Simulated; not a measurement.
## WN2 at several levels of theory

One geometry, relaxed with PBE, and single points on it; plane waves with PAW potentials, scalar-relativistic unless the row names spin-orbit coupling. No spin polarisation. Meshes are on the primitive cell of 3 atoms. Gaps are the least over mesh and band path; pressure is positive in compression. Smearing is Gaussian, 0.02 eV. Stresses of the hybrids are converged loosely, to a few tenths of a GPa.

```yaml
crystal:
  lattice:
    - [2.92532, 0.00000, 0.00000]
    - [-1.46266, 2.53340, 0.00000]
    - [0.00000, 0.00000, 3.91260]
  atoms:
    - { symbol: W, position: [0.66667, 0.33333, 0.50000] }
    - { symbol: N, position: [0.00000, 0.00000, 0.81825] }
    - { symbol: N, position: [0.00000, 0.00000, 0.18175] }
```

```json
{"level": "HSE06", "cutoff (eV)": "420", "k mesh": "12×12×6", "gap (eV)": "1.63", "pressure (GPa)": "-11.6", "rough cost with bands (core-min)": "17"}
```

**Question.** What does PBE0 give on the same cell?

**Answer.**
```tsv
level	cutoff (eV)	k mesh	gap (eV)	pressure (GPa)	rough cost with bands (core-min)
PBE0	420	12×12×6	2.25	-11.5	18
```

Spin-orbit coupling is left out except in a row that names it, which matters for the bands of heavy elements.

Hardware used for the timed runs behind this: 2 threads of AMD EPYC 7R43 (Zen 3). The hosts were shared with other jobs. The program was a development build.
